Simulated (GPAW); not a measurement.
Here is a GPAW 26.7.0 calculation.

run.py

```python
from ase import Atoms
from ase.filters import FrechetCellFilter
from ase.io import write
from ase.optimize import BFGS
from gpaw import GPAW, PW, setup_paths

setup_paths.insert(0, '.')

atoms = Atoms(['Ti', 'Na', 'O', 'O', 'O'],
              cell=[[3.902333, 0.0, 0.0],
                    [0.0, 3.902333, 0.0],
                    [0.0, 0.0, 3.902333]],
              scaled_positions=[[0.5, 0.5, 0.5],
                                [0.0, 0.0, 0.0],
                                [0.0, 0.5, 0.5],
                                [0.5, 0.0, 0.5],
                                [0.5, 0.5, 0.0]],
              pbc=True)

calc = GPAW(mode=PW(800),
            xc='PBEsol',
            kpts={'size': (6, 6, 6), 'gamma': True},
            occupations={'name': 'fermi-dirac', 'width': 0.05},
            nbands=34,
            convergence={'density': 1e-05, 'forces': 0.0001},
            maxiter=150,
            txt='gpaw.txt')
atoms.calc = calc
opt = BFGS(FrechetCellFilter(atoms), trajectory='relax.traj', logfile='-')
done = opt.run(fmax=0.02, steps=60)
calc.write('gs.gpw')
write('result.traj', atoms)
print('Converged:', done)
print('Cell:', atoms.cell.cellpar().round(4))
print('Volume:', round(atoms.get_volume(), 4))
print(atoms.get_scaled_positions().round(5))
```

Potentials or basis: PAW data sets generated in the run's folder for this functional, pw.

Run with:

```sh
$ gpaw-setup -f PBEsol Na O Ti
$ OMP_NUM_THREADS=1 python run.py
```

(1) What does it give for the band gap on the k mesh?

(2) Estimate the relaxed volume.

(3) What does it give for the relaxed cell?

(4) What does it give for the space group after relaxing (to 0.05 Å)?

Results:

(1) none (metal or under the smearing width).

(2) 11.45 Å³/atom.

(3) a = 3.855 Å, b = 3.855 Å, c = 3.855 Å, α = 90.00°, β = 90.00°, γ = 90.00°.

(4) Pm-3m (No. 221).

Caveat: the real-space grid changes only in steps as the cell moves; an odd number of electrons without spin polarisation forces a metal; a magnetic or distorted state may lie lower; semilocal functionals often make such compounds metallic where correlation or magnetic order opens a gap, which also shifts bond lengths.

Cost: the PBEsol cell relaxation behind this (5 atoms in its input) needed 45 s on one thread of AMD EPYC 9R45 (Zen 5). The host was shared, so the time is rough.
